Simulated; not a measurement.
The cell is COD entry 7209306, as deposited and not checked against the literature; nothing was relaxed.

Input and log of a run on EuAgAs: DFT, PBE, PAW with the program's default frozen-core files, scalar-relativistic.

```yaml
crystal:
  lattice:
    - [4.5159996867, 0.0, 0.0]
    - [-2.2579998434, 3.9109704522, 0.0]
    - [0.0, 0.0, 8.107]
  atoms:
    - { symbol: Eu, position: [0.0, 0.0, 0.0], spin: 7.0 }
    - { symbol: Eu, position: [0.0, 0.0, 0.5], spin: 7.0 }
    - { symbol: Ag, position: [0.3333333333, 0.6666666667, 0.75] }
    - { symbol: Ag, position: [0.6666666667, 0.3333333333, 0.25] }
    - { symbol: As, position: [0.3333333333, 0.6666666667, 0.25] }
    - { symbol: As, position: [0.6666666667, 0.3333333333, 0.75] }
magnetization:
  spin_polarized: true
kpoints:
  mp_grid: { grid: [8, 8, 4] }
  band_path:
    path:
      - [0.0, 0.0, 0.0]
      - [0.5, 0.0, 0.0]
      - [0.3333333333, 0.3333333333, 0.0]
      - [0.0, 0.0, 0.0]
      - [0.0, 0.0, 0.5]
      - [0.5, 0.0, 0.5]
      - [0.3333333333, 0.3333333333, 0.5]
      - [0.0, 0.0, 0.5]
      - [0.5, 0.0, 0.5]
    npoints: 8
scf:
  occupations: { method: fermi_dirac, width: 0.05 }
hamiltonian:
  xc: pbe
  pseudopotentials: { kind: paw }
output:
  forces: true
  stress: true
  eigenvalues: true
  efg: { contact_densities: true }
  populations: true
  bader: true
  dos: { projected: true, de: 0.2, e_range: [-14, 8] }
```

What the program printed:

```
Eu: projections on atomic orbitals take those of the free atom [Kr 4d10] 4f7 5s2 5p6 5d0 6s2, of charge +0.00 (hamiltonian.pseudopotentials.projection_atoms); the dataset's partial waves leave at most 1.0e-3 of an orbital's norm unspanned inside its sphere
Ag, Eu: output.efg is read without spin–orbit coupling, which moves field gradients at and beside such atoms by some per cent and up to a factor of two; PAW files take it under magnetization.noncollinear and magnetization.spin_orbit
Engine: dft
Pseudopotentials: kind: paw
Pseudopotential: Eu, paw, valence charge 17, recommended cutoff 420 eV (normal)
Pseudopotential: Ag, paw, valence charge 19, recommended cutoff 420 eV (normal)
Pseudopotential: As, paw, valence charge 15, recommended cutoff 420 eV (normal)
Functional definition: PBE
  parameter kappa = 0.804
  parameter beta = 0.06672455060314922
  exchange = pbe_x(kappa = kappa, mu = beta*pi^2/3)
  correlation = pbe_c(beta = beta)
Crystal: 6 atoms, lattice volume = 143.185 Å³
Basis set: ecut = 420 eV, 2793 PW (Γ), exchange–correlation on 64×64×120 points (8 copies of the dense FFT grid, shifted against one another)
Bands: 70, of which v1, the nominal top of the filled ones, is band 51 counted from 1 (50 counted from 0)
Symmetry: 24 space group operations
Space group: P63/mmc (ITA 194), of the structure as read, at distance tolerance 5.2e-5 Å
Magnetic group: BNS 194.263 (UNI 1493), of the structure as read, at distance tolerance 5.2e-5 Å
k-points: 30 of 256
Non-local potential: Eu, projectors of the file, l = 0: 3, l = 1: 2, l = 2: 2, l = 3: 3
Non-local potential: Ag, projectors of the file, l = 0: 3, l = 1: 2, l = 2: 2, l = 3: 1
Non-local potential: As, projectors of the file, l = 0: 2, l = 1: 2, l = 2: 3, l = 3: 1
PAW form: soft (Blöchl's): semilocal exchange-correlation on the pseudo side does not see the compensation charge
PAW one-centre angular grid: Eu, 590 points (default); XC on 64 Gauss nodes
PAW one-centre angular grid: Ag, 590 points (default); XC on 64 Gauss nodes
PAW one-centre angular grid: As, 590 points (default); XC on 64 Gauss nodes
Initial density: superposition of atomic densities (chi_scale 0.1, normalization cell)
Starting moments: Σ|m| = 14 μB on 2 of 6 sites
Initial wavefunctions: pseudopotential atomic-orbital guess
Functional: x = pbe(κ = 0.804, μ = 0.2195149727645171), c = pbe(β = 0.06672455060314922)
SCF iter   1: F=—  HF=-42430.690350 eV  |F-HF|=—  |Δ(HF+E_count)|=         —  Δρ=4.67e-2 (↑4.67e-2 ↓3.41e-2)  dr2=8.45e0  dr2_m=7.85e-1  M=13.971 μB ∫|m|=14.187 μB  β_m=0.30  ethr=3.10e-3  ⟨swp⟩=5.5  Hψ=13917  notcnv=0  defer=25
Mixer restart at iter 1: flushing history
preconditioner: auto → Kerker (q_TF=auto, 2.578 Å⁻¹)  [metal: Δε(μ)=0.013 eV  Ē_g=10.020 eV  σ=0.050 eV  W_gap=0.06  n_scr=36 (ndim 8)  ℏωp=24.4 eV  f_vac=0.000  D(μ)=9.95/eV (n_scr^D=110)]
spin=Collinear: Kerker preconditioning applied to the charge; magnetization (m = ρ↑ − ρ↓) channel mixes plain (no charge-response kernel on spin).
SCF iter   2: F=—  HF=-42430.160886 eV  |F-HF|=—  |Δ(HF+E_count)|=   5.29e-1  Δρ=2.60e-2 (↑2.60e-2 ↓1.76e-2)  dr2=2.11e0  dr2_m=3.36e-1  M=13.934 μB ∫|m|=14.147 μB  β_m=0.43  ethr=3.10e-3  ⟨swp⟩=2.4  Hψ=7001  notcnv=0  defer=342
SCF iter   3: F=—  HF=-42430.515816 eV  |F-HF|=—  |Δ(HF+E_count)|=   3.55e-1  Δρ=1.42e-2 (↑1.42e-2 ↓7.05e-3)  dr2=4.07e-1  dr2_m=8.84e-2  M=13.954 μB ∫|m|=14.200 μB  β_m=0.71  ethr=2.07e-3  ⟨swp⟩=2.3  Hψ=6590  notcnv=0  defer=341
SCF iter   4: F=—  HF=-42431.108945 eV  |F-HF|=—  |Δ(HF+E_count)|=   5.93e-1  Δρ=2.78e-3 (↑2.78e-3 ↓2.71e-3)  dr2=4.82e-2  dr2_m=2.31e-3  M=13.990 μB ∫|m|=14.287 μB  β_m=0.77  ethr=3.99e-4  ⟨swp⟩=3.8  Hψ=9328  notcnv=0  defer=345
SCF iter   5: F=—  HF=-42431.108481 eV  |F-HF|=—  |Δ(HF+E_count)|=   4.64e-4  Δρ=5.27e-3 (↑5.27e-3 ↓1.37e-3)  dr2=7.37e-2  dr2_m=6.36e-3  M=13.992 μB ∫|m|=14.292 μB  β_m=0.72  ethr=4.72e-5  ⟨swp⟩=2.5  Hψ=7006  notcnv=0  defer=348
SCF iter   6: F=—  HF=-42431.119888 eV  |F-HF|=—  |Δ(HF+E_count)|=   1.14e-2  Δρ=1.15e-3 (↑1.15e-3 ↓1.14e-3)  dr2=8.76e-3  dr2_m=1.18e-4  M=13.992 μB ∫|m|=14.272 μB  β_m=0.86  ethr=4.72e-5  ⟨swp⟩=3.9  Hψ=8500  notcnv=0  defer=348
SCF iter   7: F=—  HF=-42431.120219 eV  |F-HF|=—  |Δ(HF+E_count)|=   3.31e-4  Δρ=3.63e-4 (↑3.63e-4 ↓3.49e-4)  dr2=9.41e-4  dr2_m=8.36e-6  M=13.992 μB ∫|m|=14.262 μB  β_m=0.93  ethr=8.58e-6  ⟨swp⟩=2.0  Hψ=6167  notcnv=0  defer=348
SCF iter   8: F=—  HF=-42431.120495 eV  |F-HF|=—  |Δ(HF+E_count)|=   2.76e-4  Δρ=1.43e-4 (↑1.43e-4 ↓1.32e-4)  dr2=1.00e-4  dr2_m=1.49e-6  M=13.991 μB ∫|m|=14.259 μB  β_m=0.97  ethr=9.23e-7  ⟨swp⟩=2.0  Hψ=7252  notcnv=0  defer=348
SCF iter   9: F=—  HF=-42431.120502 eV  |F-HF|=—  |Δ(HF+E_count)|=   6.47e-6  Δρ=4.85e-5 (↑4.85e-5 ↓3.52e-5)  dr2=1.40e-5  dr2_m=5.43e-7  M=13.991 μB ∫|m|=14.260 μB  β_m=0.83  ethr=9.84e-8  ⟨swp⟩=2.0  Hψ=6500  notcnv=0  defer=348
SCF iter  10: F=—  HF=-42431.119404 eV  |F-HF|=—  |Δ(HF+E_count)|=   1.10e-3  Δρ=3.58e-5 (↑3.58e-5 ↓1.85e-5)  dr2=3.73e-6  dr2_m=3.52e-7  M=13.991 μB ∫|m|=14.260 μB  β_m=0.92  ethr=1.37e-8  ⟨swp⟩=2.0  Hψ=6520  notcnv=0  defer=348
SCF iter  11: F=—  HF=-42431.119406 eV  |F-HF|=—  |Δ(HF+E_count)|=   2.20e-6  Δρ=1.08e-5 (↑1.08e-5 ↓1.02e-5)  dr2=1.05e-6  dr2_m=1.32e-8  M=13.991 μB ∫|m|=14.260 μB  β_m=0.92  ethr=3.65e-9  ⟨swp⟩=2.0  Hψ=6962  notcnv=0  defer=348
SCF iter  12: F=—  HF=-42431.119406 eV  |F-HF|=—  |Δ(HF+E_count)|=   1.75e-7  Δρ=3.62e-6 (↑3.62e-6 ↓2.62e-6)  dr2=6.99e-8  dr2_m=3.72e-9  M=13.991 μB ∫|m|=14.261 μB  β_m=0.96  ethr=1.03e-9  ⟨swp⟩=2.0  Hψ=5944  notcnv=0  defer=348
SCF iter  13: F=-42431.119406 eV  HF=-42431.119406 eV  |F-HF|=4.12e-8  |Δ(HF+E_count)|=   1.38e-8  Δρ=5.45e-6 (↑5.45e-6 ↓7.08e-7)  dr2=4.39e-8  dr2_m=9.79e-9  M=13.991 μB ∫|m|=14.261 μB  ethr=6.85e-11  ⟨swp⟩=10.4  Hψ=19592  notcnv=0
SCF 1 converged in 13 iterations: F = -42431.119406 eV  dr2 = 4.39e-8
  greatest PAW one-centre occupation: 1.000 electrons in one spin orbital (limit 2), on the Ag atom at site 3 (counted from 0), in its partial waves of l = 0
NSCF: frozen V_eff on 65 k-points
SCF converged after 13 iterations
Magnetization: 13.9913 μB (57.9957 up, 44.0043 down)
Absolute magnetization: 14.2651 μB (∫|ρ↑−ρ↓|, with the PAW one-centre terms)
Spin contamination: 0.0404 ħ² per cell (⟨S²⟩ above its minimum at these occupations)
Per-site moments (μB) at R_I (Å): [(6.82871076975857, 1.3622371391184314), (6.828710769758564, 1.3622371391184314), (0.0029463468662162457, 1.0755168743501553), (0.0029463468662168286, 1.0755168743501553), (-0.04854878280751013, 1.0755168743501553), (-0.04854878280750972, 1.0755168743501553)]
Free energy (F): -42431.119406 eV
Harris-Foulkes:  -42431.119406 eV  (|F-HF|=4.12e-8)
Internal energy: -42431.095585 eV  (E = F + TS)
E sigma→0 (E₀):  -42431.107495 eV
Entropy (-TS):   -0.023821 eV (-3.970 meV/atom)
Fermi energy:    13.093468 eV
--- Per-component energies (eV) ---
  E_band       = -999.867007
  E_kinetic    = 1967.750398
  E_local      = -12548.531796  (includes V_loc(G=0)·N_el)
  E_nonlocal   = -238.086390
  E_hartree    = 5829.759369
  E_xc         = -886.008128
  E_vxc        = -1038.641242  (∫ρ·V_xc dr)
  E_paw        = -24249.235429  (= ΣΔE_a)
  E_vpaw       = -801.863452  (= ΣTr[D̂ρ^β])
  E_aug_tail   = 0.000640  (compensation charges beyond the density's cutoff)
  E_ewald      = -12306.744249
  E_smearing   = -0.023821  (= −TS)
  E_closure    = 0.000000  (closes the sum)
  Σ components = -42431.119406   (vs F -42431.119406, Δ=0.00e0)
--- Forces (eV/Å), atoms counted from 1 ---
  atom   1  Eu    -0.00000000    -0.00000000     0.00000000
  atom   2  Eu    -0.00000000    -0.00000000    -0.00000000
  atom   3  Ag     0.00000000    -0.00000000     0.00000000
  atom   4  Ag    -0.00000000     0.00000000     0.00000000
  atom   5  As     0.00000000    -0.00000000     0.00000000
  atom   6  As    -0.00000000     0.00000000     0.00000000
  max |Σ_I F_I| component: 6.94e-18 eV/Å
--- Stress (GPa, compression-positive) ---
        0.836113      -0.000000       0.000000
       -0.000000       0.836113       0.000000
        0.000000       0.000000      -0.320419
  P = ⅓ Tr σ = 0.4506 GPa (4.506 kbar)
--- PAW observables at the nuclei: V_zz in 10²¹ V/m², potentials from the cell's mean, atoms counted from 1 ---
  atom   1  Eu V_zz =    +0.003385   η = 0.0000   by run symmetry: allowed
            electrostatic potential = -11498.963739 V   contact ρ = 3677750.242557 e/Å³   contact ρ_s (e/Å³): all electrons +6.765981, valence +66.275219
  atom   2  Eu V_zz =    +0.003385   η = 0.0000   by run symmetry: allowed
            electrostatic potential = -11498.963739 V   contact ρ = 3677750.242557 e/Å³   contact ρ_s (e/Å³): all electrons +6.765981, valence +66.275219
  atom   3  Ag V_zz =   +14.292087   η = 0.0000   by run symmetry: allowed
            electrostatic potential = -7478.201339 V   contact ρ = 948430.683972 e/Å³   contact ρ_s (e/Å³): all electrons +0.688082, valence +0.660029
  atom   4  Ag V_zz =   +14.292087   η = 0.0000   by run symmetry: allowed
            electrostatic potential = -7478.201339 V   contact ρ = 948430.683972 e/Å³   contact ρ_s (e/Å³): all electrons +0.688082, valence +0.660029
  atom   5  As V_zz =    -9.046247   η = 0.0000   by run symmetry: allowed
            electrostatic potential = -4519.379942 V   contact ρ = 235492.207678 e/Å³   contact ρ_s (e/Å³): all electrons -0.196593, valence -0.119272
  atom   6  As V_zz =    -9.046247   η = 0.0000   by run symmetry: allowed
            electrostatic potential = -4519.379942 V   contact ρ = 235492.207678 e/Å³   contact ρ_s (e/Å³): all electrons -0.196593, valence -0.119272
--- Band table (eV; the first three rows and the last of 60) ---
  k-point 0 ↑: bands = ["-79.7187", "-79.7187", "-43.2012", "-43.2012", "-43.2011", "-43.2011", "-43.1856", "-43.1855", "-28.3572", "-28.3499", "-22.4609", "-22.4609", "-22.4609", "-22.4609", "-22.4119", "-22.4119", "-22.4118", "-22.4118", "-22.3968", "-22.3967", "-7.3188", "-7.1092", "-7.1092", "-7.1003", "-7.0885", "-7.0885", "1.4706", "2.0417", "6.9090", "6.9090", "7.0894", "7.0894", "7.7398", "7.7398", "7.7454", "7.9425", "7.9425", "8.2513", "8.5563", "11.6001", "11.8646", "11.8646", "12.3052", "12.3052", "12.5145", "12.5248", "12.7287", "12.7313", "12.7380", "12.7380", "12.8043", "12.8043", "12.8192", "12.8192", "12.8216", "12.8235", "13.1422", "13.5753", "13.6102", "13.6102", "13.8446", "14.2129", "14.2129", "15.0294", "15.0294", "16.6704", "16.6704", "17.0830", "17.6218", "17.6218"]
  k-point 1 ↑: bands = ["-79.7187", "-79.7187", "-43.2012", "-43.2012", "-43.2012", "-43.2012", "-43.1856", "-43.1855", "-28.3561", "-28.3509", "-22.4609", "-22.4609", "-22.4609", "-22.4609", "-22.4119", "-22.4119", "-22.4118", "-22.4118", "-22.3967", "-22.3967", "-7.2878", "-7.1333", "-7.1062", "-7.1062", "-7.0916", "-7.0916", "1.5500", "1.9531", "6.9352", "6.9352", "7.0627", "7.0627", "7.7526", "7.7670", "7.7670", "7.9101", "7.9101", "7.9725", "9.1099", "10.9700", "11.9464", "11.9464", "12.2627", "12.2627", "12.5360", "12.6943", "12.7392", "12.7465", "12.7465", "12.8023", "12.8023", "12.8219", "12.8232", "12.8451", "12.8451", "12.8727", "12.9664", "13.3399", "13.3399", "13.7556", "14.2707", "14.4081", "14.4081", "15.5036", "15.5036", "15.8609", "15.8609", "16.5147", "17.3826", "17.3826"]
  k-point 2 ↑: bands = ["-79.7187", "-79.7187", "-43.2012", "-43.2012", "-43.2012", "-43.2012", "-43.1855", "-43.1855", "-28.3535", "-28.3535", "-22.4609", "-22.4609", "-22.4609", "-22.4609", "-22.4118", "-22.4118", "-22.4118", "-22.4118", "-22.3967", "-22.3967", "-7.2116", "-7.2116", "-7.0989", "-7.0989", "-7.0989", "-7.0989", "1.7469", "1.7469", "6.9987", "6.9987", "6.9987", "6.9987", "7.8021", "7.8021", "7.8360", "7.8360", "7.8360", "7.8360", "10.0011", "10.0011", "12.1255", "12.1255", "12.1255", "12.1255", "12.6060", "12.6060", "12.7692", "12.7692", "12.7705", "12.7705", "12.7705", "12.7705", "12.8225", "12.8225", "13.0049", "13.0049", "13.0049", "13.0049", "13.4475", "13.4475", "14.9709", "14.9709", "14.9709", "14.9709", "15.4219", "15.4219", "16.4524", "16.4524", "16.4524", "16.4524"]
  k-point 29 ↓: bands = ["-79.7213", "-79.7213", "-43.2057", "-43.2057", "-43.2055", "-43.2055", "-43.1851", "-43.1851", "-25.2676", "-25.2676", "-22.4698", "-22.4698", "-22.4696", "-22.4696", "-22.4218", "-22.4218", "-22.4217", "-22.4217", "-22.4062", "-22.4062", "-4.9112", "-4.9112", "-4.8875", "-4.8875", "-4.8690", "-4.8690", "2.2267", "2.2267", "7.3863", "7.3863", "7.6246", "7.6246", "7.7031", "7.7031", "7.8319", "7.8319", "8.2194", "8.2194", "8.8009", "8.8009", "9.8068", "9.8068", "11.5620", "11.5620", "13.8925", "13.8925", "15.9114", "15.9114", "16.6014", "16.6014", "17.0273", "17.0273", "17.3022", "17.3022", "17.3479", "17.3479", "17.4523", "17.4523", "17.4863", "17.4863", "17.5625", "17.5625", "17.7310", "17.7310", "17.7753", "17.7753", "18.2041", "18.2041", "18.9693", "18.9693"]
--- Löwdin populations: 6 sites ---
  site symbol       q [e]    m [muB]
     0     Eu     16.9576     7.0664
     1     Eu     16.9576     7.0664
     2     Ag     18.3680     0.0042
     3     Ag     18.3680     0.0042
     4     As     15.5386    -0.0925
     5     As     15.5386    -0.0925
  spilling = 0.002663 (of n_electrons = 102.000000)
--- Bader charges: 6 sites ---
  site symbol  charge [e]  shift [e]    m [muB]
     0     Eu      1.3346     0.0000     6.9030
     1     Eu      1.3346     0.0000     6.9030
     2     Ag     -0.3288     0.0010     0.0848
     3     Ag     -0.3288     0.0010     0.0848
     4     As     -1.0058     0.0010     0.0079
     5     As     -1.0059     0.0010     0.0079
  estimated error of the sums over rays = 7.0e-4 e
```

Where the f shell is localised, expect the real compound to differ from this run without U.

Other magnetic orders may lie lower; this is the state that the run reached.

The run behind this (6 atoms in its input) needed 80 s of wall time on 2 threads (processor not recorded). The program was a development build.
